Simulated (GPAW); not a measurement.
# ZrN (Fm-3m) in GPAW: further runs

The runs below take ZrN through relaxation of cell and atoms, with RPBE, revPBE, BLYP.

Everything below comes from runs of GPAW 26.7.0. Logs are shortened: lines on timing, memory, paths and dates and some standing lists are left out, and cuts for length are marked. The log counts tension as positive stress, the text compression.

## 1. Starting point

Symmetry: Fm-3m, No. 225, cubic system. The conventional cell has a = 4.600 Å, b = 4.600 Å, c = 4.600 Å, α = 90.00°, β = 90.00°, γ = 90.00°. Around Zr (site symmetry m-3m) lie 6 N at 2.30 Å. N (site symmetry m-3m) has 6 Zr at 2.30 Å as nearest neighbours.

## 2. Relaxation of cell and atoms, RPBE, target pressure -1 GPa, at which the enthalpy is minimised

File run.py:

```python
from ase import Atoms
from ase.filters import FrechetCellFilter
from ase.io import write
from ase.optimize import BFGS
from ase.units import GPa
from gpaw import GPAW, PW

atoms = Atoms(['Zr', 'N'],
              cell=[[0.0, 2.3, 2.3],
                    [2.3, 0.0, 2.3],
                    [2.3, 2.3, 0.0]],
              scaled_positions=[[0.5, 0.5, 0.5],
                                [0.0, 0.0, 0.0]],
              pbc=True)

calc = GPAW(mode=PW(800),
            xc='RPBE',
            kpts={'size': (10, 10, 10), 'gamma': True},
            occupations={'name': 'fermi-dirac', 'width': 0.05},
            nbands=19,
            convergence={'density': 1e-05, 'forces': 0.0001},
            maxiter=150,
            txt='gpaw.txt')
atoms.calc = calc
opt = BFGS(FrechetCellFilter(atoms, scalar_pressure=-1 * GPa), trajectory='relax.traj', logfile='-')
done = opt.run(fmax=0.05, steps=60)
calc.write('gs.gpw')
write('result.traj', atoms)
print('Converged:', done)
print('Cell:', atoms.cell.cellpar().round(4))
print('Volume:', round(atoms.get_volume(), 4))
print(atoms.get_scaled_positions().round(5))
```

Potentials or basis: the program's PAW data sets (release 1.2.1) made for this functional, pw.

Command:

```
> OMP_NUM_THREADS=1 python run.py
```

gpaw.txt:

```text
__  _  _
 | _ |_)|_||  |
 |__||  | ||/\| - 26.7.0

Input parameters:
  mode=PW(ecut=800.0),
  convergence={'density': 1e-05, 'forces': 0.0001},
  kpts=MonkhorstPack(size=(10, 10, 10), gamma=True),
  maxiter=150,
  nbands=19,
  occupations=Occupations(name='fermi-dirac', width=0.05),
  xc=XC(name='RPBE')

Diagonalizing LCAO Hamiltonian
Converting LCAO to pw mode

              Zr

       N

Atoms  # Å, Bohr magnetons
|   | symbol |        x |        y |        z |    initial magnetic moments |
|---|--------|----------|----------|----------|-----------------------------|
| 0 |     Zr | 2.300000 | 2.300000 | 2.300000 | ( 0.0000,  0.0000,  0.0000) |
| 1 |      N | 0.000000 | 0.000000 | 0.000000 | ( 0.0000,  0.0000,  0.0000) |

Unit cell  # Å
| periodic |        x |        y |        z |  lengths |    angles |
|----------|----------|----------|----------|----------|-----------|
|      yes | 0.000000 | 2.300000 | 2.300000 | 3.252691 | 60.000000 |
|      yes | 2.300000 | 0.000000 | 2.300000 | 3.252691 | 60.000000 |
|      yes | 2.300000 | 2.300000 | 0.000000 | 3.252691 | 60.000000 |

Number of symmetries: 48
Symmetry operations  # r_c * U_cc + t_c -> r_c
|    | kind |            matrix            |
|----|------|------------------------------|
|  0 |  σ   |  1, 0, 0,  1, 0,-1,  1,-1, 0 |
|  1 |  C2  |  1, 0, 0,  1,-1, 0,  1, 0,-1 |
|  2 |  E   |  1, 0, 0,  0, 1, 0,  0, 0, 1 |
|  3 |  σ   |  1, 0, 0,  0, 0, 1,  0, 1, 0 |
|  4 |  C4  |  1, 0,-1,  1, 0, 0,  1,-1, 0 |
|  5 |  S6  |  1, 0,-1,  1,-1, 0,  1, 0, 0 |
|  6 |  σ   |  1, 0,-1,  0, 1,-1,  0, 0,-1 |
|  7 |  C3  |  1, 0,-1,  0, 0,-1,  0, 1,-1 |
|  8 |  S6  |  1,-1, 0,  1, 0, 0,  1, 0,-1 |
|  9 |  C4  |  1,-1, 0,  1, 0,-1,  1, 0, 0 |
| 10 |  C3  |  1,-1, 0,  0,-1, 1,  0,-1, 0 |
| 11 |  σ   |  1,-1, 0,  0,-1, 0,  0,-1, 1 |
| 12 |  σ   |  0, 1, 0,  1, 0, 0,  0, 0, 1 |
| 13 |  C4  |  0, 1, 0,  0, 1,-1, -1, 1, 0 |
| 14 |  C3  |  0, 1, 0,  0, 0, 1,  1, 0, 0 |
| 15 |  S6  |  0, 1, 0, -1, 1, 0,  0, 1,-1 |
| 16 |  C2  |  0, 1,-1,  1, 0,-1,  0, 0,-1 |
| 17 |  σ   |  0, 1,-1,  0, 1, 0, -1, 1, 0 |
| 18 |  S4  |  0, 1,-1,  0, 0,-1,  1, 0,-1 |
| 19 |  C4  |  0, 1,-1, -1, 1, 0,  0, 1, 0 |
| 20 |  C3  |  0, 0, 1,  1, 0, 0,  0, 1, 0 |
| 21 |  σ   |  0, 0, 1,  0, 1, 0,  1, 0, 0 |
| 22 |  S6  |  0, 0, 1,  0,-1, 1, -1, 0, 1 |
| 23 |  C4  |  0, 0, 1, -1, 0, 1,  0,-1, 1 |
| 24 |  S4  |  0, 0,-1,  1, 0,-1,  0, 1,-1 |
| 25 |  C3  |  0, 0,-1,  0, 1,-1,  1, 0,-1 |
| 26 |  C2  |  0, 0,-1,  0,-1, 0, -1, 0, 0 |
| 27 |  S6  |  0, 0,-1, -1, 0, 0,  0,-1, 0 |
| 28 |  S4  |  0,-1, 1,  1,-1, 0,  0,-1, 0 |
| 29 |  C4  |  0,-1, 1,  0, 0, 1, -1, 0, 1 |
| 30 |  C2  |  0,-1, 1,  0,-1, 0,  1,-1, 0 |
| 31 |  σ   |  0,-1, 1, -1, 0, 1,  0, 0, 1 |
| 32 |  C3  |  0,-1, 0,  1,-1, 0,  0,-1, 1 |
| 33 |  S6  |  0,-1, 0,  0, 0,-1, -1, 0, 0 |
[... 137 lines left out ...]
xc functional:
  name: RPBE with 2 nearest neighbor stencil

convergence criteria:
- Maximum integral of absolute [dens]ity change: 1e-05 electrons / valence electron
- Maximum change in the atomic [forces] across last 2 cycles: 0.0001 eV/Ang OR
Maximum error relative to the maximum force is below inf
- Maximum [total energy] change in last 3 cyles: 0.0005 eV / valence electron
- Maximum integral of absolute [eigenst]ate change: 4e-08 eV^2 / valence electron
maximum number of iterations: 150

SCF iterations
|iter     | |      energy | eigst |  dens |force |
|---------|-|-------------|-------|-------|------|
|iter:   1| |  -20.278125 | +0.17 |       |      |
|iter:   2| |  -19.685935 | -1.82 | -0.89 |      |
|iter:   3| |  -18.408808 | -1.17 | -0.95 |      |
|iter:   4| |  -18.406977 | -2.78 | -1.62 |      |
|iter:   5| |  -18.412498c| -3.10 | -1.81 |      |
|iter:   6| |  -18.412143c| -4.52 | -2.83 |      |
|iter:   7| |  -18.412157c| -6.04 | -3.41 |      |
|iter:   8| |  -18.412157c| -6.74 | -3.93 |      |
|iter:   9| |  -18.412158c| -7.49c| -4.76 |      |
|iter:  10| |  -18.412158c| -8.43c| -5.71c|      |
|iter:  11| |  -18.412158c| -8.82c| -6.30c|-23.23c|

Converged in 11 steps
Energy contributions relative to reference atoms: (reference = -99384.452533)

Energy contributions:
  Kinetic:          14.495378
  Coulomb:         -16.447089
  Zero:              0.390738
  External:          0.000000
  Xc:              -16.847967
  Entropy:          -0.006433
  Spinorbit:         0.000000
  ----------------------------
  Free energy:     -18.415374
  Extrapolated:    -18.412158

dipole moment: (-11.433338, -11.433338, -11.433338)  # |e|*Ang

Fermi level: 12.922
Eigenvalues  # (at kpt = [0.000, 0.000, 0.000])
| band index |      eig [eV] | occ [0-2] |
|------------|---------------|-----------|
|          0 |       -36.778 |     2.000 |
|        ... |               |           |
|          3 |       -14.422 |     2.000 |
|          4 |        -3.427 |     2.000 |
|          5 |        10.223 |     2.000 |
|          6 |        10.223 |     2.000 |
|          7 |        10.223 |     2.000 |
[... 48 lines left out ...]
|  4 |  C4  |  1, 0,-1,  1, 0, 0,  1,-1, 0 |
|  5 |  S6  |  1, 0,-1,  1,-1, 0,  1, 0, 0 |
|  6 |  σ   |  1, 0,-1,  0, 1,-1,  0, 0,-1 |
|  7 |  C3  |  1, 0,-1,  0, 0,-1,  0, 1,-1 |
|  8 |  S6  |  1,-1, 0,  1, 0, 0,  1, 0,-1 |
|  9 |  C4  |  1,-1, 0,  1, 0,-1,  1, 0, 0 |
| 10 |  C3  |  1,-1, 0,  0,-1, 1,  0,-1, 0 |
| 11 |  σ   |  1,-1, 0,  0,-1, 0,  0,-1, 1 |
| 12 |  σ   |  0, 1, 0,  1, 0, 0,  0, 0, 1 |
| 13 |  C4  |  0, 1, 0,  0, 1,-1, -1, 1, 0 |
| 14 |  C3  |  0, 1, 0,  0, 0, 1,  1, 0, 0 |
| 15 |  S6  |  0, 1, 0, -1, 1, 0,  0, 1,-1 |
| 16 |  C2  |  0, 1,-1,  1, 0,-1,  0, 0,-1 |
| 17 |  σ   |  0, 1,-1,  0, 1, 0, -1, 1, 0 |
| 18 |  S4  |  0, 1,-1,  0, 0,-1,  1, 0,-1 |
| 19 |  C4  |  0, 1,-1, -1, 1, 0,  0, 1, 0 |
| 20 |  C3  |  0, 0, 1,  1, 0, 0,  0, 1, 0 |
| 21 |  σ   |  0, 0, 1,  0, 1, 0,  1, 0, 0 |
| 22 |  S6  |  0, 0, 1,  0,-1, 1, -1, 0, 1 |
| 23 |  C4  |  0, 0, 1, -1, 0, 1,  0,-1, 1 |
| 24 |  S4  |  0, 0,-1,  1, 0,-1,  0, 1,-1 |
| 25 |  C3  |  0, 0,-1,  0, 1,-1,  1, 0,-1 |
| 26 |  C2  |  0, 0,-1,  0,-1, 0, -1, 0, 0 |
| 27 |  S6  |  0, 0,-1, -1, 0, 0,  0,-1, 0 |
| 28 |  S4  |  0,-1, 1,  1,-1, 0,  0,-1, 0 |
| 29 |  C4  |  0,-1, 1,  0, 0, 1, -1, 0, 1 |
| 30 |  C2  |  0,-1, 1,  0,-1, 0,  1,-1, 0 |
| 31 |  σ   |  0,-1, 1, -1, 0, 1,  0, 0, 1 |
| 32 |  C3  |  0,-1, 0,  1,-1, 0,  0,-1, 1 |
| 33 |  S6  |  0,-1, 0,  0, 0,-1, -1, 0, 0 |
[... 177 lines left out ...]
Fermi level: 12.868
Eigenvalues  # (at kpt = [0.000, 0.000, 0.000])
| band index |      eig [eV] | occ [0-2] |
|------------|---------------|-----------|
|          0 |       -36.843 |     2.000 |
|        ... |               |           |
|          3 |       -14.490 |     2.000 |
|          4 |        -3.463 |     2.000 |
|          5 |        10.175 |     2.000 |
|          6 |        10.175 |     2.000 |
|          7 |        10.175 |     2.000 |
|          8 |        12.447 |     2.000 |
[... 8 lines left out ...]
|         17 |        34.934 |     0.000 |
|         18 |        37.443 |     0.000 |

No gap
No difference between direct/indirect transitions

Stress tensor  # eV/Ang^3
|         x |         y |         z |
|-----------|-----------|-----------|
| -0.002757 |  0.000000 | -0.000000 |
|  0.000000 | -0.002757 | -0.000000 |
| -0.000000 | -0.000000 | -0.002757 |

Forces  # eV/Ang
|        x |       y |        z |
|----------|---------|----------|
| -0.00000 | 0.00000 | -0.00000 |  # Zr   0
|  0.00000 | 0.00000 |  0.00000 |  # N    1

Interpolating wave functions to new cell

              Zr

       N

Atoms  # Å, Bohr magnetons
|   | symbol |         x |         y |        z |    initial magnetic moments |
|---|--------|-----------|-----------|----------|-----------------------------|
| 0 |     Zr |  2.307574 |  2.307574 | 2.307574 | ( 0.0000,  0.0000,  0.0000) |
| 1 |      N | -0.000000 | -0.000000 | 0.000000 | ( 0.0000,  0.0000,  0.0000) |

Unit cell  # Å
| periodic |         x |        y |         z |  lengths |    angles |
|----------|-----------|----------|-----------|----------|-----------|
|      yes | -0.000000 | 2.307574 |  2.307574 | 3.263402 | 60.000000 |
|      yes |  2.307574 | 0.000000 |  2.307574 | 3.263402 | 60.000000 |
|      yes |  2.307574 | 2.307574 | -0.000000 | 3.263402 | 60.000000 |

Number of symmetries: 48
Symmetry operations  # r_c * U_cc + t_c -> r_c
|    | kind |            matrix            |
|----|------|------------------------------|
|  0 |  σ   |  1, 0, 0,  1, 0,-1,  1,-1, 0 |
|  1 |  C2  |  1, 0, 0,  1,-1, 0,  1, 0,-1 |
|  2 |  E   |  1, 0, 0,  0, 1, 0,  0, 0, 1 |
|  3 |  σ   |  1, 0, 0,  0, 0, 1,  0, 1, 0 |
|  4 |  C4  |  1, 0,-1,  1, 0, 0,  1,-1, 0 |
|  5 |  S6  |  1, 0,-1,  1,-1, 0,  1, 0, 0 |
|  6 |  σ   |  1, 0,-1,  0, 1,-1,  0, 0,-1 |
|  7 |  C3  |  1, 0,-1,  0, 0,-1,  0, 1,-1 |
|  8 |  S6  |  1,-1, 0,  1, 0, 0,  1, 0,-1 |
|  9 |  C4  |  1,-1, 0,  1, 0,-1,  1, 0, 0 |
| 10 |  C3  |  1,-1, 0,  0,-1, 1,  0,-1, 0 |
| 11 |  σ   |  1,-1, 0,  0,-1, 0,  0,-1, 1 |
| 12 |  σ   |  0, 1, 0,  1, 0, 0,  0, 0, 1 |
| 13 |  C4  |  0, 1, 0,  0, 1,-1, -1, 1, 0 |
| 14 |  C3  |  0, 1, 0,  0, 0, 1,  1, 0, 0 |
| 15 |  S6  |  0, 1, 0, -1, 1, 0,  0, 1,-1 |
| 16 |  C2  |  0, 1,-1,  1, 0,-1,  0, 0,-1 |
| 17 |  σ   |  0, 1,-1,  0, 1, 0, -1, 1, 0 |
| 18 |  S4  |  0, 1,-1,  0, 0,-1,  1, 0,-1 |
| 19 |  C4  |  0, 1,-1, -1, 1, 0,  0, 1, 0 |
| 20 |  C3  |  0, 0, 1,  1, 0, 0,  0, 1, 0 |
| 21 |  σ   |  0, 0, 1,  0, 1, 0,  1, 0, 0 |
| 22 |  S6  |  0, 0, 1,  0,-1, 1, -1, 0, 1 |
| 23 |  C4  |  0, 0, 1, -1, 0, 1,  0,-1, 1 |
| 24 |  S4  |  0, 0,-1,  1, 0,-1,  0, 1,-1 |
| 25 |  C3  |  0, 0,-1,  0, 1,-1,  1, 0,-1 |
| 26 |  C2  |  0, 0,-1,  0,-1, 0, -1, 0, 0 |
| 27 |  S6  |  0, 0,-1, -1, 0, 0,  0,-1, 0 |
| 28 |  S4  |  0,-1, 1,  1,-1, 0,  0,-1, 0 |
| 29 |  C4  |  0,-1, 1,  0, 0, 1, -1, 0, 1 |
| 30 |  C2  |  0,-1, 1,  0,-1, 0,  1,-1, 0 |
| 31 |  σ   |  0,-1, 1, -1, 0, 1,  0, 0, 1 |
| 32 |  C3  |  0,-1, 0,  1,-1, 0,  0,-1, 1 |
| 33 |  S6  |  0,-1, 0,  0, 0,-1, -1, 0, 0 |
[... 177 lines left out ...]
Fermi level: 12.785
Eigenvalues  # (at kpt = [0.000, 0.000, 0.000])
| band index |      eig [eV] | occ [0-2] |
|------------|---------------|-----------|
|          0 |       -36.942 |     2.000 |
|        ... |               |           |
|          3 |       -14.595 |     2.000 |
|          4 |        -3.519 |     2.000 |
|          5 |        10.101 |     2.000 |
|          6 |        10.101 |     2.000 |
|          7 |        10.101 |     2.000 |
|          8 |        12.367 |     2.000 |
[... 8 lines left out ...]
|         17 |        34.744 |     0.000 |
|         18 |        37.254 |     0.000 |

No gap
No difference between direct/indirect transitions

Stress tensor  # eV/Ang^3
|        x |         y |         z |
|----------|-----------|-----------|
| 0.006148 |  0.000000 |  0.000000 |
| 0.000000 |  0.006148 | -0.000000 |
| 0.000000 | -0.000000 |  0.006148 |

Forces  # eV/Ang
|       x |       y |       z |
|---------|---------|---------|
| 0.00000 | 0.00000 | 0.00000 |  # Zr   0
| 0.00000 | 0.00000 | 0.00000 |  # N    1

# Writing to gs.gpw (mode='')
```

It took 71 s on 1 thread of Arm Neoverse V1, shared host; peak memory 0.22 GiB.

What came out:

* Free energy: -18.4164 eV
* Relaxed volume: 12.29 Å³/atom
* Relaxed cell: a = 3.263 Å, b = 3.263 Å, c = 3.263 Å, α = 60.00°, β = 60.00°, γ = 60.00°
* Space group after relaxing (to 0.05 Å): Fm-3m (No. 225)
* Energy change on relaxing (the enthalpy is what falls): -0.5 meV/atom
* Ionic steps: 3
* Pressure after relaxing: -1.0 GPa
* Band gap on the k mesh: none (metal or under the smearing width)

Step by step:
```csv
step,energy change (eV),largest force (eV/Å),pressure (GPa),volume (Å³)
1,0.0000,0.0000,1.39,24.33
2,-0.0008,0.0000,0.44,24.43
3,-0.0010,0.0000,-0.99,24.58
```

Final structure:
```
Zr N
1.0
     0.00000    2.30757    2.30757
     2.30757    0.00000    2.30757
     2.30757    2.30757    0.00000
Zr N
1 1
Direct
  0.50000 0.50000 0.50000
  0.00000 0.00000 0.00000
```

Caveat: the real-space grid changes only in steps as the cell moves. Zero-point motion and thermal expansion aren't in these numbers.

## 3. Relaxation of cell and atoms, revPBE, target pressure 10 GPa, at which the enthalpy is minimised

Changes to run.py since step 2:

```diff
@@ -16,3 +16,3 @@
 calc = GPAW(mode=PW(800),
-            xc='RPBE',
+            xc='revPBE',
             kpts={'size': (10, 10, 10), 'gamma': True},
@@ -24,4 +24,4 @@
 atoms.calc = calc
-opt = BFGS(FrechetCellFilter(atoms, scalar_pressure=-1 * GPa), trajectory='relax.traj', logfile='-')
-done = opt.run(fmax=0.05, steps=60)
+opt = BFGS(FrechetCellFilter(atoms, scalar_pressure=10 * GPa), trajectory='relax.traj', logfile='-')
+done = opt.run(fmax=0.02, steps=100)
 calc.write('gs.gpw')
```

Potentials or basis: the program's PAW data sets (release 1.2.1) made for this functional, pw.

Command:

```
> OMP_NUM_THREADS=1 python run.py
```

Run time: 76 s. Hardware: 1 thread of Arm Neoverse V1, shared host; peak memory 0.22 GiB.

The run converged. Its results:

```
Free energy                                            : -18.5491 eV
Relaxed volume                                         : 11.72 Å³/atom
Relaxed cell                                           : a = 3.212 Å, b = 3.212 Å, c = 3.212 Å, α = 60.00°, β = 60.00°, γ = 60.00°
Space group after relaxing (to 0.05 Å)                 : Fm-3m (No. 225)
Energy change on relaxing (the enthalpy is what falls) : +15.9 meV/atom
Ionic steps                                            : 3
Pressure after relaxing                                : 10.2 GPa
Band gap on the k mesh                                 : none (metal or under the smearing width)
```

Step by step:
| step | energy change (eV) | largest force (eV/Å) | pressure (GPa) | volume (Å³) |
| --- | --- | --- | --- | --- |
| 1 | 0.0000 | 0.0000 | 0.25 | 24.33 |
| 2 | 0.0065 | 0.0000 | 4.26 | 23.95 |
| 3 | 0.0318 | 0.0000 | 10.24 | 23.43 |

Final structure:
```yaml
crystal:
  lattice:
    - [0.00000, 2.27127, 2.27127]
    - [2.27127, 0.00000, 2.27127]
    - [2.27127, 2.27127, 0.00000]
  atoms:
    - { symbol: Zr, position: [0.50000, 0.50000, 0.50000] }
    - { symbol: N, position: [0.00000, 0.00000, 0.00000] }
```

Levels at points of the mesh, in eV from the Fermi level:
| k point | band 6 | band 7 | band 8 | band 9 | band 10 | band 11 | band 12 | band 13 |
| --- | --- | --- | --- | --- | --- | --- | --- | --- |
| (0.00, 0.00, 0.00) | -2.75 | -2.75 | -2.75 | -0.44 | -0.44 | -0.44 | 1.61 | 1.61 |
| (0.50, 0.50, 0.00) | -4.61 | -3.62 | -3.23 | -3.23 | 3.46 | 4.67 | 4.67 | 5.17 |
| (0.50, 0.50, 0.50) | -7.83 | -5.86 | -5.86 | 3.10 | 3.17 | 3.17 | 4.84 | 7.96 |

Caveat: the real-space grid changes only in steps as the cell moves.

## 4. Relaxation of cell and atoms, BLYP, target pressure 2 GPa, at which the enthalpy is minimised

File run.py:

```python
from ase.filters import FrechetCellFilter
from ase.io import read, write
from ase.optimize import BFGS
from ase.units import GPa
from gpaw import GPAW, PW, setup_paths

setup_paths.insert(0, '.')

atoms = read('ZrN.xyz')

calc = GPAW(mode=PW(800),
            xc='BLYP',
            kpts={'size': (10, 10, 10), 'gamma': True},
            occupations={'name': 'fermi-dirac', 'width': 0.05},
            nbands=19,
            convergence={'density': 1e-05, 'forces': 0.0001},
            eigensolver='davidson',
            maxiter=150,
            txt='gpaw.txt')
atoms.calc = calc
opt = BFGS(FrechetCellFilter(atoms, scalar_pressure=2 * GPa), trajectory='relax.traj', logfile='-')
done = opt.run(fmax=0.02, steps=60)
calc.write('gs.gpw')
write('result.traj', atoms)
print('Converged:', done)
print('Cell:', atoms.cell.cellpar().round(4))
print('Volume:', round(atoms.get_volume(), 4))
print(atoms.get_scaled_positions().round(5))
```

File ZrN.xyz:

```xyz
2
Lattice="0.0000000000 2.3000000000 2.3000000000 2.3000000000 0.0000000000 2.3000000000 2.3000000000 2.3000000000 0.0000000000" Properties=species:S:1:pos:R:3 pbc="T T T"
Zr     2.3000000000      2.3000000000      2.3000000000
N      0.0000000000      0.0000000000      0.0000000000
```

Potentials or basis: PAW data sets generated in the run's folder for this functional, pw.

Command:

```
> gpaw-setup -f BLYP N Zr
> OMP_NUM_THREADS=1 python run.py
```

It took 72 s on 1 thread of Arm Neoverse V1, shared host; peak memory 0.22 GiB.

Results (log left out):

```
Free energy                                            : -17.7700 eV
Relaxed volume                                         : 12.30 Å³/atom
Relaxed cell                                           : a = 3.264 Å, b = 3.264 Å, c = 3.264 Å, α = 60.00°, β = 60.00°, γ = 60.00°
Space group after relaxing (to 0.05 Å)                 : Fm-3m (No. 225)
Energy change on relaxing (the enthalpy is what falls) : -3.2 meV/atom
Ionic steps                                            : 3
Pressure after relaxing                                : 2.0 GPa
Band gap on the k mesh                                 : none (metal or under the smearing width)
```

The path:
```csv
step,energy change (eV),largest force (eV/Å),pressure (GPa),volume (Å³)
1,0.0000,0.0000,4.66,24.33
2,-0.0031,0.0000,3.58,24.44
3,-0.0064,0.0000,2.02,24.60
```

Final structure:
```xyz
2
Lattice="0.0000 2.3083 2.3083 2.3083 0.0000 2.3083 2.3083 2.3083 0.0000" Properties=species:S:1:pos:R:3 pbc="T T T"
Zr    2.3083    2.3083    2.3083
N     0.0000    0.0000    0.0000
```

Levels at points of the mesh, in eV from the Fermi level:
```
           k point  band 5  band 6  band 7  band 8  band 9  band 10  band 11  band 12  band 13  band 14
(0.00, 0.00, 0.00)  -16.19   -2.74   -2.74   -2.74   -0.44    -0.44    -0.44     1.45     1.45     2.89
(0.50, 0.50, 0.00)  -15.66   -4.57   -3.31   -3.23   -3.23     3.13     4.20     4.20     4.63     9.10
(0.50, 0.50, 0.50)  -14.14   -7.50   -5.65   -5.65    2.81     2.84     2.84     4.97     7.31     7.31
```

Caveat: the real-space grid changes only in steps as the cell moves.

## 5. Overview

```tsv
level	potentials or basis	cell	fmax	max steps	target pressure	eigensolver	gap on the mesh (eV)	pressure (GPa)
RPBE	the program's PAW data sets (release 1.2.1) made for this functional, pw	relaxed to -1 GPa	0.05 eV/Å	60	-1 GPa	-	none	-1.0
revPBE	the program's PAW data sets (release 1.2.1) made for this functional, pw	relaxed to 10 GPa	0.02 eV/Å	100	10 GPa	-	none	10.2
BLYP	PAW data sets generated in the run's folder for this functional, pw	relaxed to 2 GPa	0.02 eV/Å	60	2 GPa	davidson	none	2.0
```

Alike in all rows: task relaxation of cell and atoms; no spin polarisation; k mesh 10 × 10 × 10; cutoff (eV) 800; smearing fermi-dirac 0.05 eV.

Caveats: the real-space grid changes only in steps as the cell moves.

Total energies depend on the potentials used, so only differences within one code and one set of settings carry meaning.
